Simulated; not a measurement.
# NbPd3: stress in a strained cell, part 2 of 2

Aim: deform NbPd3 (equal xx and yy strain of +1 %) and compute stress, forces and field gradients with LAPW, PAW and all-electron datasets made for the crystal.

DFT LDA; a database cell (COD). «Crystal datasets» are all-electron PAW datasets made for this crystal. The steps go on from the part before.

**5. All-electron PAW on datasets made for the crystal**

The input, input.yaml:

```yaml
crystal:
  lattice:
    - [-1.95435, 1.95435, 3.98]
    - [1.95435, -1.95435, 3.98]
    - [1.95435, 1.95435, -3.98]
  atoms:
    - { symbol: Nb, position: [0.0, 0.0, 0.0] }
    - { symbol: Pd, position: [0.75, 0.25, 0.5] }
    - { symbol: Pd, position: [0.25, 0.75, 0.5] }
    - { symbol: Pd, position: [0.5, 0.5, 0.0] }
kpoints:
  mp_grid: { grid: [15, 15, 15] }
scf:
  occupations: { method: fermi_dirac, width: 0.03 }
hamiltonian:
  xc: lda
  pseudopotentials: { kind: all_electron, datasets: crystal }
output:
  forces: true
  stress: true
  eigenvalues: true
  efg: { contact_densities: true }
```

Run with:

```bash
$ dft run input.yaml --threads 1 --pin off --max-ram 4096MiB --backend cpu --events-out ev --progress --plain --runs-dir out
```

Output:

```text
hamiltonian.pseudopotentials.datasets: crystal makes datasets for this crystal and solves the spheres of its atoms anew in each pass: cutoff 260.0 eV, the density's 1040.0 eV; for an error of 0.50 meV an atom under PBE, 2.0 meV for the cell; an energy difference from a run of another recipe may be off by several times the error for the cell, under r2SCAN by more, where some 0.1 meV an atom stays at smaller errors; Nb in spheres of 1.376 Å, 13 of its electrons in bands; Pd in spheres of 1.376 Å, 18 of its electrons in bands
Nb, Pd: output.efg is read without spin–orbit coupling, which moves field gradients at and beside such atoms by some per cent and up to a factor of two; PAW files take it under magnetization.noncollinear and magnetization.spin_orbit
Engine: dft
Pseudopotentials: kind: all_electron
Pseudopotential: Nb, paw, valence charge 13, recommended cutoff 260 eV (normal), Koelling and Harmon's equation, gaussian nucleus
Pseudopotential: Pd, paw, valence charge 18, recommended cutoff 260 eV (normal), Koelling and Harmon's equation, gaussian nucleus
Functional definition: SPW92
  exchange = slater_x
  correlation = pw_c
Crystal: 4 atoms, lattice volume = 60.806 Å³
Basis set: ecut = 260 eV, 583 PW (Γ)
Bands: 41, of which v1, the nominal top of the filled ones, is band 34 counted from 1 (33 counted from 0)
Symmetry: 16 space group operations
Space group: I4/mmm (ITA 139), of the structure as read, at distance tolerance 3.9e-5 Å
k-points: 288 of 3375
Non-local potential: Nb, projectors of the file, l = 0: 2, l = 1: 2, l = 2: 2
Non-local potential: Pd, projectors of the file, l = 0: 2, l = 1: 2, l = 2: 2
PAW form: soft (Blöchl's): semilocal exchange-correlation on the pseudo side does not see the compensation charge
PAW one-centre angular grid: Nb, 590 points (default); XC on its mesh's 1889 points in the sphere
PAW one-centre angular grid: Pd, 590 points (default); XC on its mesh's 1877 points in the sphere
Initial density: superposition of atomic densities (neutral atoms: chi_scale 0, normalization atom)
Initial wavefunctions: pseudopotential atomic-orbital guess
Functional: x = slater, c = lda
iter 1 solved again at ethr=1.24e-2 eV; its pass at ethr=1.00e-1 eV (dr2=8.33e0 eV) is discarded
SCF iter   1: F=—  HF=-515376.538359 eV  |F-HF|=—  |Δ(HF+E_count)|=         —  Δρ=1.11e-1  dr2=8.54e0  ethr=1.24e-2  ⟨swp⟩=2.5  Hψ=56881  notcnv=0
preconditioner: auto → Kerker (q_TF=auto, 2.773 Å⁻¹)  [metal: Δε(μ)=0.030 eV  Ē_g=10.972 eV  σ=0.030 eV  W_gap=0.24  n_scr=22 (ndim 8)  ℏωp=30.5 eV  f_vac=0.000  D(μ)=1.33/eV (n_scr^D=10)]
SCF iter   2: F=—  HF=-515374.732024 eV  |F-HF|=—  |Δ(HF+E_count)|=    1.81e0  Δρ=6.14e-2  dr2=3.04e0  ethr=1.24e-2  ⟨swp⟩=2.0  Hψ=23616  notcnv=0
SCF iter   3: F=—  HF=-515373.686324 eV  |F-HF|=—  |Δ(HF+E_count)|=    1.05e0  Δρ=2.97e-2  dr2=7.64e-1  ethr=4.54e-3  ⟨swp⟩=3.3  Hψ=27820  notcnv=0  defer=1
iter 4 solved again at ethr=3.40e-5 eV; its pass at ethr=1.14e-3 eV (dr2=2.28e-2 eV) is discarded
SCF iter   4: F=—  HF=-515373.626935 eV  |F-HF|=—  |Δ(HF+E_count)|=   5.94e-2  Δρ=8.36e-3  dr2=2.31e-2  ethr=3.40e-5  ⟨swp⟩=2.4  Hψ=51083  notcnv=0  defer=42
SCF iter   5: F=—  HF=-515373.726070 eV  |F-HF|=—  |Δ(HF+E_count)|=   9.91e-2  Δρ=6.42e-3  dr2=2.45e-2  ethr=3.40e-5  ⟨swp⟩=3.1  Hψ=28837  notcnv=0  defer=2
SCF iter   6: F=—  HF=-515373.729621 eV  |F-HF|=—  |Δ(HF+E_count)|=   3.55e-3  Δρ=4.75e-3  dr2=1.78e-2  ethr=3.40e-5  ⟨swp⟩=3.0  Hψ=24591  notcnv=0  defer=3
SCF iter   7: F=—  HF=-515373.731104 eV  |F-HF|=—  |Δ(HF+E_count)|=   1.48e-3  Δρ=1.39e-3  dr2=1.58e-3  ethr=2.65e-5  ⟨swp⟩=2.4  Hψ=23225  notcnv=0  defer=3
SCF iter   8: F=—  HF=-515373.731051 eV  |F-HF|=—  |Δ(HF+E_count)|=   5.25e-5  Δρ=8.37e-4  dr2=5.43e-4  ethr=2.36e-6  ⟨swp⟩=2.9  Hψ=25419  notcnv=0  defer=2
SCF iter   9: F=—  HF=-515373.731276 eV  |F-HF|=—  |Δ(HF+E_count)|=   2.25e-4  Δρ=1.04e-3  dr2=8.79e-4  ethr=8.10e-7  ⟨swp⟩=2.1  Hψ=21564  notcnv=0  defer=1
SCF iter  10: F=—  HF=-515373.731168 eV  |F-HF|=—  |Δ(HF+E_count)|=   1.08e-4  Δρ=9.59e-5  dr2=5.98e-6  ethr=8.10e-7  ⟨swp⟩=2.6  Hψ=21748  notcnv=0
SCF iter  11: F=—  HF=-515373.731167 eV  |F-HF|=—  |Δ(HF+E_count)|=   7.25e-7  Δρ=3.07e-5  dr2=7.33e-7  ethr=8.93e-9  ⟨swp⟩=3.0  Hψ=25933  notcnv=0
SCF iter  12: F=-515373.731167 eV  HF=-515373.731167 eV  |F-HF|=1.05e-9  |Δ(HF+E_count)|=   1.21e-7  Δρ=3.35e-6  dr2=6.50e-9  ethr=1.09e-9  ⟨swp⟩=2.3  Hψ=21643  notcnv=0
SCF 1 converged in 12 iterations: F = -515373.731197 eV  dr2 = 6.50e-9
  Residual-converged pass: ⟨swp⟩=3.3  Hψ=29775  notcnv=0  max |occ|·‖R‖ = 6.6e-6 eV (tolerance 6.7e-6 eV)  dr2=6.50e-9  dr2_onsite=5.19e-9  max |Δocc| = 4.7e-10
SCF converged after 12 iterations
Free energy (F): -515373.731197 eV
Harris-Foulkes:  -515373.731197 eV  (|F-HF|=1.05e-9)
Internal energy: -515373.725345 eV  (E = F + TS)
E sigma→0 (E₀):  -515373.728271 eV
Entropy (-TS):   -0.005852 eV (-1.463 meV/atom)
Past the cutoff: the bands carry plane waves up to 1.75 times it, of which those up to 1.5 times it add -0.000601 eV an atom, each by itself; the spheres take 0.000532 eV an atom off the energy for waves past 1.75 times it
By the cutoff:   a pressure is off by up to 0.011 GPa (1.2 times the spheres' own share and the shells' term, over an atom's volume, and 0.004 GPa: a bound that held against runs at twice the plane waves)
Past the cutoffs: a stress includes -0.0004 GPa for waves and charges beyond them, in addition to the slope of what the spheres take
In the spheres:  the bands' charges fall short by 9.8e-7 e at most (sound up to 1e-3)
Fermi energy:    22.045139 eV
--- Per-component energies (eV) ---
  The terms above E_closure are by the made datasets' own strengths, without shells solved beside the bands.
--- Forces (eV/Å), atoms counted from 1 ---
  atom   1  Nb    -0.00000000     0.00000000     0.00000000
  atom   2  Pd    -0.00000000    -0.00000000     0.00000000
  atom   3  Pd     0.00000000     0.00000000     0.00000000
  atom   4  Pd    -0.00000000     0.00000000     0.00000000
  max |Σ_I F_I| component: 4.16e-17 eV/Å
--- Stress (GPa, compression-positive) ---
       -9.080276       0.000000       0.000000
        0.000000      -9.080276       0.000000
        0.000000      -0.000000      -7.792256
  P = ⅓ Tr σ = -8.6509 GPa (-86.509 kbar)
--- PAW observables at the nuclei: V_zz in 10²¹ V/m², potentials from the cell's mean, atoms counted from 1 ---
  atom   1  Nb V_zz =    -2.183939   η = 0.0000   by run symmetry: allowed
            electrostatic potential = -6141.822467 V   contact ρ = 538637.120243 e/Å³
  atom   2  Pd V_zz =    +1.150872   η = 0.0000   by run symmetry: allowed
            electrostatic potential = -7251.764088 V   contact ρ = 862106.007484 e/Å³
  atom   3  Pd V_zz =    +1.150872   η = 0.0000   by run symmetry: allowed
            electrostatic potential = -7251.764088 V   contact ρ = 862106.007484 e/Å³
  atom   4  Pd V_zz =   -11.199687   η = 0.0000   by run symmetry: allowed
            electrostatic potential = -7251.849556 V   contact ρ = 862112.207905 e/Å³
--- Band table (eV; the first three rows and the last of 288) ---
  k-point 0: bands = ["-62.5981", "-62.5579", "-62.5035", "-33.5652", "-28.4848", "-28.4429", "-28.4429", "-28.4000", "-28.4000", "-28.3947", "-28.2387", "-28.2387", "-28.1218", "-9.6396", "-9.6396", "-9.6252", "14.3132", "16.0282", "16.3669", "17.1057", "17.1327", "18.0201", "18.0201", "18.2664", "18.2664", "18.6548", "19.2454", "19.2454", "19.7816", "20.0245", "20.5233", "21.6235", "22.6994", "23.1257", "23.3569", "23.3569", "24.6430"]
  k-point 1: bands = ["-62.5972", "-62.5586", "-62.5037", "-33.5654", "-28.4835", "-28.4437", "-28.4340", "-28.4189", "-28.4001", "-28.3765", "-28.2474", "-28.2383", "-28.1223", "-9.6433", "-9.6407", "-9.6253", "14.4279", "16.1028", "16.4386", "17.1656", "17.2002", "17.9411", "18.0887", "18.1873", "18.2910", "18.7046", "19.1965", "19.2269", "19.8169", "20.0272", "20.4723", "21.5137", "22.7120", "22.7266", "23.0136", "23.3439", "24.6351"]
  k-point 2: bands = ["-62.5945", "-62.5607", "-62.5042", "-33.5657", "-28.4810", "-28.4450", "-28.4401", "-28.4089", "-28.4008", "-28.3571", "-28.2718", "-28.2373", "-28.1237", "-9.6528", "-9.6439", "-9.6255", "14.7596", "16.2885", "16.6725", "17.3390", "17.3906", "17.7242", "17.9376", "18.2952", "18.3247", "18.8359", "19.1707", "19.2113", "19.7768", "20.0217", "20.3316", "21.2952", "21.8472", "22.7066", "22.7211", "23.2963", "24.0411"]
  k-point 287: bands = ["-62.5923", "-62.5583", "-62.5089", "-33.5694", "-28.4914", "-28.4913", "-28.4301", "-28.3926", "-28.3349", "-28.3343", "-28.2580", "-28.2551", "-28.1697", "-9.6406", "-9.6379", "-9.6361", "15.9423", "16.1413", "16.4128", "16.4234", "16.5196", "16.5922", "17.2607", "17.6035", "19.2460", "19.5234", "19.7089", "20.2558", "20.4660", "20.5908", "20.8221", "20.9660", "21.4975", "23.4947", "23.8910", "24.1006", "24.1169"]
```

It took 2.7 min on 1 thread of Arm Neoverse V2, shared host; peak memory 2.2 GiB.

Read from it: pressure -8.65 GPa; no gap; Vzz Nb1 -2.18 (η = 0.00), Pd2 1.15 (η = 0.00), Pd4 -11.20 (η = 0.00) (10²¹ V/m²).

**6. Side by side**

Stress (GPa, compression positive):

| method | xx | yy | zz | yz | xz | xy |
| --- | --- | --- | --- | --- | --- | --- |
| LAPW | -9.08 | -9.08 | -7.79 | 0.00 | 0.00 | 0.00 |
| PAW | -9.07 | -9.07 | -7.79 | 0.00 | 0.00 | 0.00 |
| crystal datasets | -9.08 | -9.08 | -7.79 | 0.00 | 0.00 | 0.00 |

| method | pressure (GPa) | Vzz Nb1 (10²¹ V/m²) | Vzz Pd2 (10²¹ V/m²) | Vzz Pd4 (10²¹ V/m²) | SCF cycles, by the record's count |
| --- | --- | --- | --- | --- | --- |
| LAPW | -8.65 | – | – | – | 13 |
| PAW | -8.65 | -2.13 | 1.18 | -11.15 | 6 |
| crystal datasets | -8.65 | -2.18 | 1.15 | -11.20 | 12 |

**7. Summary of results**

What follows sums up all 2 parts.

| quantity | value |
| --- | --- |
| pressure | LAPW -8.65, PAW -8.65, crystal datasets -8.65 GPa |
| largest shear or deviatoric stress (LAPW) | 0.86 GPa |

In words: The largest part of the stress beyond the pressure is 0.86 GPa in size, in the zz component; the atoms are carried along and not relaxed. No run of the undeformed cell stands beside it, so pressure and stress hold what the given cell had before the change, as far as its symmetry allows. PAW: stress within 0.01 GPa of LAPW. Crystal datasets: stress within 0.01 GPa of LAPW.
